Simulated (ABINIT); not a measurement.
# KMgF3: equation of state with PBE

The system is KMgF3.

```xyz
5
Lattice="3.9859 0.0000 0.0000 0.0000 3.9859 0.0000 0.0000 0.0000 3.9859" Properties=species:S:1:pos:R:3 pbc="T T T"
K     1.9929    1.9929    1.9929
Mg    0.0000    0.0000    0.0000
F     0.0000    0.0000    1.9929
F     0.0000    1.9929    0.0000
F     1.9929    0.0000    0.0000
```

```
Program             : ABINIT 10.8.3 (patched build)
Task                : equation of state
Functional          : PBE
Potentials or basis : JTH PAW PBE v2.0
Cutoff              : 626 eV
k mesh              : 7 × 7 × 7
Occupations         : fermi-dirac, width 0.05 eV
Spin                : no spin polarisation
```

The equilibrium volume is 13.38 Å³/atom (rough: see the caveat). The bulk modulus is 64 GPa (rough).

Energy against volume, from the lowest point:
| volume (Å³/atom) | energy (meV/atom) |
| --- | --- |
| 11.905 | 40.67 |
| 12.159 | 26.76 |
| 12.412 | 16.14 |
| 12.665 | 8.44 |
| 12.918 | 3.35 |
| 13.172 | 0.61 |
| 13.425 | 0.00 |

It took 4.8 min on 1 thread of Arm Neoverse V1 (shared host), peak memory 0.18 GiB.

Caveat: pressures at fixed basis lie under the slope of the energies; the minimum lies near or beyond the end of the volumes run.
